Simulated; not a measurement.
# Compressing Zr2O: a fit and a missing row

Zr2O, P312, a = 5.653 Å, c = 10.420 Å. The structure is a Materials Project entry; whether it is the stable form wasn't checked. The program: r2SCAN, PAW, 500 eV, Γ-centred 6×6×4 mesh on 18 atoms, Gaussian smearing 0.10 eV; no spin polarisation. Shape and atoms are relaxed at each volume; pressure is positive in compression.

```tsv
V (Å³/atom)	P (GPa)
14.099	27.04
14.580	18.68
15.060	?
15.541	5.34
16.022	0.04
16.502	-4.50
16.983	-8.40
17.624	-12.73
```

Problem. Take V0 = 16.022 Å³/atom, count pressures from its P0 = 0.04 GPa, fit the third-order Birch–Murnaghan form to the other rows, and predict the missing pressure.

Solution. With the Eulerian strain f = ½[(V0/V)^(2/3) − 1] and y = (P − P0)/[3f(1 + 2f)^(5/2)], the form is the line y = B0 + 1.5 B0 (B0′ − 4) f. Rows (f, y): 0.04449, 163.5; 0.03245, 163.6; 0.01026, 163.7; -0.00974, 163.2; -0.01904, 162.8; -0.03078, 162.1. Means f = 0.004607, y = 163.15; Σ(Δf)² = 0.004415, ΣΔfΔy = 0.07431; the slope is their ratio. y = 163.1 + 16.83 f GPa, so B0 = 163.1 GPa and B0′ = 4 + 2 × (16.83)/(3 × 163.1) = 4.07. At V = 15.060, f = 0.02107, y = 163.45 and P = 11.50 GPa. The run gave 11.50 GPa, the same to the digits shown.

Cost: 8 runs of about 60 core-minutes in all, on Oxide Virtual Turin-like Processor (Zen 5) (shared hosts).